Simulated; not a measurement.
## MnO: the effect of functional

The system is MnO.

```
CELL_PARAMETERS angstrom
0.00000 2.20898 2.20898
2.20898 0.00000 2.20898
2.20898 2.20898 0.00000
ATOMIC_POSITIONS crystal
Mn 0.00000 0.00000 0.00000
O 0.50000 0.50000 0.50000
```

The cell is a database's computed one.

The cell isn't the ideal one: volume scaled by 0.98.

Alike in all runs:

| Property | Result |
| --- | --- |
| Program | unnamed code |
| Task | single point |
| Potentials or basis | all-electron LAPW, scalar-relativistic |
| Basis error allowed | 0.001 eV/atom |
| k mesh | 10 × 10 × 10 |
| Occupations | fermi-dirac, width 0.05 eV |
| Spin | collinear spin, ferromagnetic start |
| Starting moments | [4.0, 0.0] μB |

```tsv
functional	cutoff	pressure (GPa)	moment (μB)
LDA	328 eV (chosen from the basis error)	-15.2	4.53
PBEsol	329 eV (chosen from the basis error)	-5.8	4.68
r2SCAN	329 eV (chosen from the basis error)	?	?
```

What does the run with functional r2SCAN give?

Pressure 3.5 GPa; moment 4.99 μB.

Caveats: a cell with one magnetic atom can't hold antiferromagnetic order, which such compounds often take.

Wall time of the runs with 2 atoms in the input: PBEsol single point, 8.6 s on 2 threads of Arm Neoverse V2; LDA single point, 15 s on 2 threads of Arm Neoverse N1; r2SCAN single point, 32 s on 2 threads of Arm Neoverse N1. This isn't a like-for-like benchmark. The hosts were shared, and the program was a development build.
